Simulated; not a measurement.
**Relativity in AlRh**

```yaml
crystal:
  lattice:
    - [2.97732, 0.00000, 0.00000]
    - [0.00000, 2.97732, 0.00000]
    - [0.00000, 0.00000, 2.97732]
  atoms:
    - { symbol: Al, position: [0.00000, 0.00000, 0.00000] }
    - { symbol: Rh, position: [0.50000, 0.50000, 0.50000] }
```

Atom numbers follow the list: Al1, Rh2.

The cell is the one relaxed in the Materials Project (mp-364), not relaxed further here; entries there can be hypothetical.

One fixed cell is solved with r²SCAN by full-potential LAPW under different relativistic treatments. Pressure is positive in compression.

Settings: a Γ-centred 11×11×11 k mesh, Fermi–Dirac smearing of 0.03 eV, basis error target 0.5 meV/atom, no spin polarisation.

```
                                             setting  P (GPa)
                                 scalar-relativistic     0.34
                                    non-relativistic        ?
scalar-relativistic, inner shells corrected to Dirac     0.35
```

Task: Fill in "P (GPa)" for the row "non-relativistic".

Result: 5.31.

Cost: 3 timed runs behind this (inputs of 2 atoms) needed 12 to 19 s of wall time each, on one thread (processor not recorded). Launch command: `dft run input.yaml --threads 1 --pin off --max-ram 2048MiB --backend cpu --events-out ev --progress --plain --runs-dir out`. The program was a development build.
